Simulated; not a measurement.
# Response of ZrRh to small distortions

```
Zr Rh
1.0
     3.29500    0.00000    0.00000
     0.00000    3.29500    0.00000
     0.00000    0.00000    3.29500
Zr Rh
1 1
Direct
  0.50000 0.50000 0.50000
  0.00000 0.00000 0.00000
```

Atom numbers follow the list: Zr1, Rh2.

The geometry is COD entry 1523579, unchecked; take it as a test cell.

Spin polarisation is left out, and whether a magnetic state lies lower isn't shown here.

All numbers below come from DFT, PBEsol, all-electron PAW with datasets made for the crystal, scalar-relativistic.

Settings: a Γ-centred 11×11×11 k mesh, Fermi–Dirac smearing of 0.05 eV, cutoff 260 eV (chosen by the program for this cell), no spin polarisation.

The unchanged cell is at -6.11 GPa.

In a metal, stresses and small energies carry noise from the k mesh.

x, y and z are the Cartesian axes of the cell as listed; fractional coordinates follow a strain, and an engineering shear is twice the off-diagonal strain component.

(1) One change gave: energy change +2 meV/atom; stress change (xx, yy, zz, yz, xz, xy) 0.12, 0.12, 0.12, -0.66, -0.66, -0.66 GPa, compression positive. Which change was it?
A. equal xy, yz and zx engineering shear strains of -2 %
B. equal xy, yz and zx engineering shear strains of +1 %
C. equal xy, yz and zx engineering shear strains of -1 %
D. equal xy, yz and zx engineering shear strains of +2 %

Results:

(1) D. For equal xy, yz and zx engineering shear strains of -2 %: energy change +2 meV/atom; stress change (xx, yy, zz, yz, xz, xy) 0.13, 0.13, 0.13, 0.81, 0.81, 0.81 GPa, compression positive. For equal xy, yz and zx engineering shear strains of -1 %: energy change under 1 meV/atom; stress change (xx, yy, zz, yz, xz, xy) 0.03, 0.03, 0.03, 0.38, 0.38, 0.38 GPa, compression positive. For equal xy, yz and zx engineering shear strains of +1 %: energy change under 1 meV/atom; stress change (xx, yy, zz, yz, xz, xy) 0.03, 0.03, 0.03, -0.34, -0.34, -0.34 GPa, compression positive.

Time and hardware: 5 timed runs behind this (inputs of 2 atoms) needed 16 to 21 s of wall time each (median 21 s), on one thread of Arm Neoverse V1. Launch command: `dft run input.yaml --threads 1 --pin off --max-ram 3072MiB --backend cpu --events-out ev --progress --plain --runs-dir out`. The hosts were shared, so the times are rough. The program was a development build.
